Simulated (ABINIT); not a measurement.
Crystal: SmO.

```
Sm O
1.0
     0.00000    2.51600    2.51600
     2.51600    0.00000    2.51600
     2.51600    2.51600    0.00000
Sm O
1 1
Direct
  0.00000 0.00000 0.00000
  0.50000 0.50000 0.50000
```

```yaml
Program: ABINIT 10.8.3 (patched build)
Task: relaxation of cell and atoms
Functional: LDA
Potentials_or_basis: JTH PAW LDA v2.0
Cutoff: 626 eV
k_mesh: 7 × 7 × 7
Occupations: fermi-dirac, width 0.05 eV
Spin: collinear spin, ferromagnetic start
Starting_moments: "[5.0, 0.0] μB"
```

At the start: pressure -9.8 GPa; volume 15.93 Å³/atom.

Task: Where does the relaxation end?

Result: Over 5 steps the energy falls by 43.5 meV/atom and the volume is 14.62 Å³/atom (-8.2 %); space group Fm-3m (No. 225, to 0.05 Å); moment 5.69 μB per cell.

Step by step:
```csv
step,energy change (eV),largest force (eV/Å),pressure (GPa),volume (Å³)
1,0.0000,0.0000,-9.75,31.85
2,-0.0491,0.0000,-6.87,30.91
3,-0.0858,0.0000,1.40,28.95
4,-0.0870,0.0000,-0.10,29.26
5,-0.0870,0.0000,0.00,29.24
```

Final structure:
```
Sm O
1.0
     0.00000    2.44508    2.44508
     2.44508    0.00000    2.44508
     2.44508    2.44508    0.00000
Sm O
1 1
Direct
  0.00000 0.00000 0.00000
  0.50000 0.50000 0.50000
```

Caveat: the magnetic or orbital state may not be the lowest; without U or exact exchange the f levels are misplaced, which can close gaps and shift moments and volumes.

Cost: the LDA cell relaxation behind this (2 atoms in its input) took 56 s of wall time on 4 MPI ranks of Intel Xeon 6975P-C (Granite Rapids). Launch command: `mpirun --bind-to none -np 4 abinit run.abi > log 2>&1`. The host was shared, so the time is rough.
